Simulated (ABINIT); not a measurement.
LaBi, 2 atoms in the cell. The structure is cubic, space group Fm-3m (No. 225). The conventional cell has a = 6.565 Å, b = 6.565 Å, c = 6.565 Å, α = 90.00°, β = 90.00°, γ = 90.00°. Around Bi (site symmetry m-3m) lie 6 La at 3.28 Å. Around La (site symmetry m-3m) lie 6 Bi at 3.28 Å. 

| Quantity | Value |
| --- | --- |
| Program | ABINIT 10.8.3 (patched build) |
| Task | band structure |
| Functional | RPBE |
| Potentials or basis | JTH PAW PBE v2.0 |
| Cutoff | 680 eV |
| k mesh | 7 × 7 × 7 |
| Occupations | fermi-dirac, width 0.05 eV |
| Spin | no spin polarisation |
| Fine-grid cutoff | 1278.94 eV |
| Exchange and correlation inside the PAW spheres | full angular mesh (pawxcdev 0, this build's default; the released program takes 1) |

Potentials or basis: JTH PAW PBE v2.0.

Launch:

```bash
$ abinit run.abi > log 2>&1
```

Hardware: 1 thread of Arm Neoverse V2, on a shared host.

**Question.** How long does it take, and how much memory?

**Answer.** Wall time 4.3 min on 1 thread of Arm Neoverse V2, with other jobs on the host, peak memory 0.24 GiB. Counts: scf iterations 16, mpi ranks 1, k points 20, bands 20, plane waves 2863.
